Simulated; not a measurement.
Input, command and steps of a relaxation.

```yaml
crystal:
  lattice:
    - [3.4510705598, 0.0, 0.0]
    - [-1.7255352799, 2.9887147751, 0.0]
    - [0.0, 0.0, 5.8033773534]
  atoms:
    - { symbol: Ti, position: [0.3333333333, 0.6666666667, 0.9848100067] }
    - { symbol: Se, position: [0.6666666667, 0.3333333333, 0.2671868688] }
    - { symbol: S, position: [0.0, 0.0, 0.7480041145] }
basis:
  ecutwfc: 420
kpoints:
  mp_grid: { grid: [12, 12, 8] }
hamiltonian:
  xc: pbe
  dispersion: d3bj
scf:
  occupations: { method: gaussian, width: 0.1 }
output:
  forces: true
  stress: true
  eigenvalues: true
relax:
  adjacent_minimum: "off"
  f_tol: 0.01
  max_steps: 30
  cell: { stress_tol: 0.1, fix: [volume] }
```

```bash
dft run input.yaml --threads 1 --pin off --max-ram 2560MiB --backend cpu --events-out ev --progress --plain --runs-dir out
```

These are results of DFT PBE+D3(BJ), scalar-relativistic, plane waves, PAW, not measurements.

The volume is held at 1.03 times that of the relaxed cell.

Of 6 frames 5 are shown, positions in Å and forces in eV/Å; the SCF threshold varies from step to step. Steps run on the plane waves of an earlier cell, with a Pulay correction in the pressure. The basis is chosen afresh for the last frame, the zero of the energies, and at times for earlier ones too; energy and pressure step there, also at an unchanged geometry.

```xyz
3
Lattice="3.4511 0.0000 0.0000 -1.7255 2.9887 0.0000 0.0000 0.0000 5.8034" Properties=species:S:1:pos:R:3:forces:R:3 pbc="T T T" step=1 free_energy_over_end_meV_per_atom=3.16 pressure_GPa=-2.69
Ti    0.0000    1.9925    5.7152    0.0000    0.0000   -0.0139
Se    1.7255    0.9962    1.5506    0.0000    0.0000   -0.2982
S     0.0000    0.0000    4.3410    0.0000    0.0000    0.3120
3
Lattice="3.4374 0.0000 0.0000 -1.7187 2.9769 0.0000 0.0000 0.0000 5.8496" Properties=species:S:1:pos:R:3:forces:R:3 pbc="T T T" step=2 free_energy_over_end_meV_per_atom=1.45 pressure_GPa=-0.11
Ti    0.0000    1.9846    5.7688    0.0000    0.0000   -0.1989
Se    1.7187    0.9923    1.5127    0.0000    0.0000    0.2938
S     0.0000    0.0000    4.4178    0.0000    0.0000   -0.0944
3
Lattice="3.4357 0.0000 0.0000 -1.7179 2.9754 0.0000 0.0000 0.0000 5.8553" Properties=species:S:1:pos:R:3:forces:R:3 pbc="T T T" step=3 free_energy_over_end_meV_per_atom=0.04 pressure_GPa=-1.04
Ti    0.0000    1.9836    5.7681    0.0000    0.0000   -0.0524
Se    1.7179    0.9918    1.5334    0.0000    0.0000    0.0136
S     0.0000    0.0000    4.4092    0.0000    0.0000    0.0389
3
Lattice="3.4353 0.0000 0.0000 -1.7176 2.9751 0.0000 0.0000 0.0000 5.8568" Properties=species:S:1:pos:R:3:forces:R:3 pbc="T T T" step=4 free_energy_over_end_meV_per_atom=0.01 pressure_GPa=-1.00
Ti    0.0000    1.9834    5.7681    0.0000    0.0000   -0.0222
Se    1.7176    0.9917    1.5338    0.0000    0.0000    0.0047
S     0.0000    0.0000    4.4118    0.0000    0.0000    0.0170
3
Lattice="3.4354 0.0000 0.0000 -1.7177 2.9751 0.0000 0.0000 0.0000 5.8566" Properties=species:S:1:pos:R:3:forces:R:3 pbc="T T T" step=6 free_energy_over_end_meV_per_atom=0.00 pressure_GPa=-0.96
Ti    0.0000    1.9834    5.7668    0.0000    0.0000    0.0013
Se    1.7177    0.9917    1.5337    0.0000    0.0000   -0.0002
S     0.0000    0.0000    4.4128    0.0000    0.0000   -0.0012
```

The run took 90 s on 1 thread of Arm Neoverse V1, on a shared host, peak memory 0.49 GiB.